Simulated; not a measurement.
Notes on Si2N2O

```
CELL_PARAMETERS angstrom
4.39922 2.72319 0.00000
4.39922 -2.72319 0.00000
0.00000 0.00000 -4.80913
ATOMIC_POSITIONS crystal
O 0.21270 0.78730 0.77000
O 0.78730 0.21270 0.27000
Si 0.32790 0.02570 0.71850
Si 0.67210 0.97430 0.21850
Si 0.97430 0.67210 0.71850
Si 0.02570 0.32790 0.21850
N 0.34190 0.09610 0.37330
N 0.65810 0.90390 0.87330
N 0.90390 0.65810 0.37330
N 0.09610 0.34190 0.87330
```

Method: r2SCAN, no spin polarisation; PAW, plane waves to 500 eV, 6×6×5 Γ-centred mesh, fermi-dirac occupations (width 0.1 eV), atoms fixed.

Q: Metal or insulator? Give the gap.

A: The gap is 5.78 eV, direct at the points sampled.

Q: Where is the largest force?

A: The largest is on N7 (and as large on other atoms): 0.20 eV/Å, components (-0.15, 0.10, -0.08). It makes 102° with the line to a nearest neighbour, Si4 at 1.71 Å.

Q: Is the cell too large or too small?

A: The pressure is 6.9 GPa (compression positive), so with the atoms held at these fractions the cell would first expand.

Q: Which element gives electrons and which takes them?

A: Bader charges in e: Si +3.27, N -2.42, O -1.70. In the mean Si gives up most and N takes most.

Q: Is it stable against the elements?

A: -1.82 eV an atom against the elements' usual phases (free molecules for gases, crystals otherwise, with no correction for O₂ or N₂), so it is bound against them; other compounds may still compete. Relaxing would lower it.

Origin: a database entry at a rescaled volume.

The run behind this (10 atoms in its input) took 2.4 min of wall time on one thread (processor not recorded). The program was a development build.
